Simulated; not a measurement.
# Ba$_{2}$N: computed DOS

```cif
data_structure
_symmetry_space_group_name_H-M 'R-3m:H'
_symmetry_Int_Tables_number 166
_cell_length_a 3.9908
_cell_length_b 3.9908
_cell_length_c 22.0790
_cell_angle_alpha 90.000
_cell_angle_beta 90.000
_cell_angle_gamma 120.000
_cell_volume 304.53
loop_
_atom_site_label
_atom_site_type_symbol
_atom_site_symmetry_multiplicity
_atom_site_Wyckoff_symbol
_atom_site_fract_x
_atom_site_fract_y
_atom_site_fract_z
_atom_site_occupancy
Ba1 Ba 6 c 0.33333 0.66667 0.93357 1
N1 N 3 a 0.00000 0.00000 0.00000 1
```

The runs use the primitive cell with vectors (1.995, 1.152, 7.360), (-1.995, 1.152, 7.360), (0.000, -2.304, 7.360) Å, to which the k mesh refers.

The cell is COD entry 1535917, as deposited and not checked against the literature; nothing was relaxed.

Spin–orbit coupling is left out, though it moves levels of the heavy atoms by tenths of an eV or more.

All numbers below come from DFT, LDA, all-electron LAPW, scalar-relativistic.

Sampling and basis: a Γ-centred 9×9×9 k mesh, Fermi–Dirac smearing of 0.02 eV, basis error target 1 meV/atom, no spin polarisation.

States per eV and cell, averaged over 0.6 eV, from -13.0 to 2.4 eV, with energies (bin centres) from the Fermi level; empty bins are left out. 

| E (eV) | total |
| --- | --- |
| -12.8 | 8.62 |
| -11.0 | 3.33 |
| -3.2 | 0.02 |
| -2.6 | 1.89 |
| -2.0 | 6.11 |
| -1.4 | 2.02 |
| -0.8 | 0.54 |
| -0.2 | 1.52 |
| 0.4 | 2.46 |
| 1.0 | 2.84 |
| 1.6 | 2.84 |
| 2.2 | 3.03 |

Time and hardware: the run behind this (3 atoms in its input) needed 70 s of wall time on one thread of Arm Neoverse V2, with a peak memory of 0.56 GiB. Command: `dft run input.yaml --threads 1 --pin off --max-ram 4096MiB --backend cpu --events-out ev --progress --plain --runs-dir out`. The host was shared, and the program was a development build.
